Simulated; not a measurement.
## Formation energy of FePt3

Method: PBE with spin–orbit coupling; two-component spinors; PAW, 420 eV, 10×10×10 k-mesh, Gaussian smearing of 0.05 eV; PAW files: the program's generated set soft_2.

The chain of runs began from a cell as deposited in COD, expanded in volume.

The structure is cubic, space group Pm-3m (No. 221). The conventional cell has a = 3.910 Å, b = 3.910 Å, c = 3.910 Å, α = 90.00°, β = 90.00°, γ = 90.00°. Fe (site symmetry m-3m) has 12 Pt at 2.76 Å as nearest neighbours. Around Pt (site symmetry 4/mmm) lie 4 Fe at 2.76 Å and 8 Pt at 2.76 Å. (Shells end 15 % past the nearest neighbour.)

The elements were computed in their standard states with the same datasets, cutoff and functional. The compound's run is ferromagnetic, with site spin moments Fe 3.10; Pt 0.32 μB. Total energies depend on the potentials used, so only differences within one code and one set of settings carry meaning.

Energy of the relaxed cell (4 atoms, smearing extrapolated to zero): -42154.346 eV. Elements, in eV/atom: Fe -4480.684, Pt -12557.653.

**Question.** What is the formation energy?

**Answer.** [-42154.346 − (1 × -4480.684 + 3 × -12557.653)] / 4 = -0.18 eV/atom, or -17 kJ per mole of atoms.

The value is for 0 K, without zero-point energy. A negative value shows stability against the elements alone, not against other compounds or structures.

Site moments are of spin, integrated over Gaussian weights of 0.5 Å, which gives about a tenth less on f atoms than spheres do. No antiparallel order was tried. The relaxed cell is 4 % larger in volume than the cell of this structure in the Crystallography Open Database (14.42 Å³/atom, 1975).

Timing: the run behind this (4 atoms in its input, 3 SCF iterations) took 4.8 min (wall time) on 4 threads of Arm Neoverse V1, with a peak memory of 2.5 GiB. The command was `dft run input.yaml --threads 4 --pin off --max-ram 7168MiB --backend cpu --events-out ev --progress --plain --runs-dir out`. The host was shared with other jobs. The program was a development build.
